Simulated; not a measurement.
MnH2O2 (Pyrochroite):

```
CELL_PARAMETERS angstrom
3.25000 0.00000 0.00000
-1.62500 2.81458 0.00000
0.00000 0.00000 4.48000
ATOMIC_POSITIONS crystal
Mn 0.00000 0.00000 0.00000
O 0.66667 0.33333 0.77400
O 0.33333 0.66667 0.22600
H 0.66667 0.33333 0.55400
H 0.33333 0.66667 0.44600
```

Below is the output of the program for this cell. Logs are shortened: lines on timing, memory, paths and dates and some standing lists are left out, and cuts for length are marked.

```text
Warning: output.stress: scf.convergence.dr2_threshold = 1e-7 eV (the SCF's general default) is looser than the 5e-10 eV advised for a printed stress (1e-10 eV for each atom of the cell: 5). What an SCF threshold leaves in a stress goes as its square root, and in the free energy as the threshold itself, and one threshold admits the most on a small cell: of the crystals measured, under no hybrid functional and no lock of the moments, on runs that ended without the residual-converged pass, on stresses that held no estimate of that error, the worst erred by over 100 MPa in a component at 1e-7 eV an atom and by under 5 at 1e-10. Set scf.convergence.dr2_threshold to 5e-10 eV or tighter. The threshold is an SCF's pass mark: one that does not reach it within its budget of iterations ends unconverged, or closes short of it on a stop that the run arms, and scf.convergence.dr2_threshold's page says what that costs each kind of run
Warning: RAYON_NUM_THREADS=2 ignored (pool sized by the plan → 2); use --threads N
Engine: dft, x86_64-unknown-linux-gnu
Pseudopotentials: kind: paw
Pseudopotential: Mn, paw, valence charge 15, recommended cutoff 420 eV (normal), Mn.paw
Pseudopotential: O, paw, valence charge 6, recommended cutoff 420 eV (normal), O.paw
Pseudopotential: H, paw, valence charge 1, recommended cutoff 420 eV (normal), H.paw
Functional definition: PBE
  parameter kappa = 0.804
  parameter beta = 0.06672455060314922
  exchange = pbe_x(kappa = kappa, mu = beta*pi^2/3)
  correlation = pbe_c(beta = beta)
Crystal: 5 atoms, lattice volume = 40.980 Å³
Basis set: ecut = 420 eV, 795 PW (Γ), exchange–correlation on 48×48×60 points (8 copies of the dense FFT grid, shifted against one another)
Bands: 21, of which v1, the nominal top of the filled ones, is band 15 counted from 1 (14 counted from 0)
Symmetry: 12 space group operations
Space group: P-3m1 (ITA 164), of the structure as read, at distance tolerance 3.4e-5 Å
Magnetic group: BNS 164.85 (UNI 1315), of the structure as read, at distance tolerance 3.4e-5 Å
k-points: 40 of 320
Non-local potential: Mn, projectors of the file, l = 0: 3, l = 1: 2, l = 2: 3, l = 3: 1
Non-local potential: O, projectors of the file, l = 0: 2, l = 1: 2, l = 2: 1
Non-local potential: H, projectors of the file, l = 0: 2, l = 1: 1
PAW form: soft (Blöchl's): semilocal exchange-correlation on the pseudo side does not see the compensation charge
PAW one-centre angular grid: Mn, 590 points (default); XC on 64 Gauss nodes
PAW one-centre angular grid: O, 110 points (default); XC on 64 Gauss nodes
[... 29 lines left out ...]
Absolute magnetization: 2.0724 μB (∫|ρ↑−ρ↓|, with the PAW one-centre terms)
Spin contamination: 0.0361 ħ² per cell (⟨S²⟩ above its minimum at these occupations)
Per-site moments (μB) at R_I (Å): [(1.8032746214742565, 0.8795007952123307), (-0.0023543265684695257, 0.4065599999999999), (-0.0023543265684695548, 0.40656000000000014), (0.0019100213499705085, 0.4065599999999999), (0.0019100213499704483, 0.40656000000000014)]
Free energy (F): -5064.345040 eV
Harris-Foulkes:  -5064.345040 eV  (|F-HF|=1.01e-9)
Internal energy: -5064.301425 eV  (E = F + TS)
E sigma→0 (E₀):  -5064.323232 eV
Entropy (-TS):   -0.043615 eV (-8.723 meV/atom)
Fermi energy:    9.238370 (↑ 8.992650, ↓ 9.484090) eV
--- Per-component energies (eV) ---
  E_band       = -359.522813
  E_kinetic    = 679.438142
  E_local      = -3318.444606  (includes V_loc(G=0)·N_el)
  E_nonlocal   = 347.760897
  E_hartree    = 1330.814911
  E_xc         = -275.659588
  E_vxc        = -352.290444  (∫ρ·V_xc dr)
  E_paw        = -1621.127232  (= ΣΔE_a)
  E_vpaw       = -377.620245  (= ΣTr[D̂ρ^β])
  E_aug_tail   = 0.002545  (compensation charges beyond the density's cutoff)
  E_ewald      = -2207.086494
  E_smearing   = -0.043615  (= −TS)
  E_closure    = 0.000000  (closes the sum)
  Σ components = -5064.345040   (vs F -5064.345040, Δ=0.00e0)
--- Forces (eV/Å), atoms counted from 1 ---
  atom   1  Mn     0.00000000     0.00000000     0.00000000
  atom   2  O      0.00000000    -0.00000000     0.09252312
  atom   3  O      0.00000000     0.00000000    -0.09252312
  atom   4  H      0.00000000     0.00000000     0.41164860
  atom   5  H      0.00000000     0.00000000    -0.41164860
  max |Σ_I F_I| component: 5.55e-17 eV/Å
--- Stress (GPa, compression-positive) ---
       -9.239368       0.000000       0.000000
        0.000000      -9.239368       0.000000
        0.000000       0.000000      -5.939758
  P = ⅓ Tr σ = -8.1395 GPa (-81.395 kbar)
--- Band table (eV; the first three rows and the last of 80) ---
  k-point 0 ↑: bands = ["-71.3730", "-40.3086", "-40.3086", "-39.7850", "-13.3399", "-11.9692", "-1.8782", "1.7124", "2.7194", "2.7194", "4.6920", "4.6920", "7.4234", "7.4234", "7.6841", "9.3873", "9.4236", "9.4236", "13.0983", "18.0905", "21.7339"]
  k-point 1 ↑: bands = ["-71.3730", "-40.3086", "-40.3086", "-39.7851", "-13.2277", "-12.1193", "-1.6064", "1.2859", "2.7601", "2.7601", "4.6195", "4.6195", "7.4108", "7.4108", "7.6611", "9.4799", "9.4799", "9.9378", "13.3861", "17.5292", "20.7545"]
  k-point 2 ↑: bands = ["-71.3730", "-40.3086", "-40.3086", "-39.7853", "-12.9259", "-12.4809", "-0.9294", "0.3910", "2.8321", "2.8321", "4.4977", "4.4977", "7.3903", "7.3903", "7.6210", "9.5700", "9.5700", "11.0637", "13.5531", "17.2239", "18.8364"]
  k-point 39 ↓: bands = ["-69.2394", "-38.0778", "-38.0658", "-38.0571", "-12.4337", "-12.3468", "-0.4167", "-0.3087", "2.5940", "3.1150", "3.1984", "3.4070", "9.3737", "9.6396", "9.7082", "10.6618", "10.7747", "14.6167", "14.7943", "15.8030", "18.2240"]
```

Q: What input gives this log?

A: Single point with PBE, collinear spin, ferromagnetic start. The files as run (others can give the same):

input.yaml
```yaml
crystal:
  lattice:
    - [3.25, 0.0, 0.0]
    - [-1.625, 2.8145825623, 0.0]
    - [0.0, 0.0, 4.48]
  atoms:
    - { symbol: Mn, position: [0.0, 0.0, 0.0], spin: 2.0 }
    - { symbol: O, position: [0.6666666667, 0.3333333333, 0.774] }
    - { symbol: O, position: [0.3333333333, 0.6666666667, 0.226] }
    - { symbol: H, position: [0.6666666667, 0.3333333333, 0.554] }
    - { symbol: H, position: [0.3333333333, 0.6666666667, 0.446] }
hamiltonian:
  xc: pbe
  pseudopotentials: { kind: paw }
magnetization:
  spin_polarized: true
  initial_magnetization: 2.0
  spin_locking: { lock_magnetization: hard }
kpoints:
  mp_grid: { grid: [8, 8, 5] }
scf:
  occupations: { method: fermi_dirac, width: 0.05 }
  lower_state_search: "off"
output:
  forces: true
  stress: true
  eigenvalues: true
```

Potentials or basis: built-in PAW.
Launch:
```sh
$ dft run input.yaml --threads 2 --pin off --max-ram 5632MiB --backend cpu --events-out ev --progress --plain --runs-dir out
```

Caveat: the pressure holds a Pulay correction of +0.8 GPa for the finite cutoff; the total moment is fixed, so each spin has its own Fermi level; a cell with one magnetic atom can't hold antiferromagnetic order, which such compounds often take; the thresholds are loose for stress.

The PBE single point behind this (5 atoms in its input) needed 3.5 s on 2 threads of Intel Xeon Platinum 8259CL (Skylake/Cascade Lake), with a peak memory of 0.4 GiB. The host was shared, so the time is rough. The program was a development build.
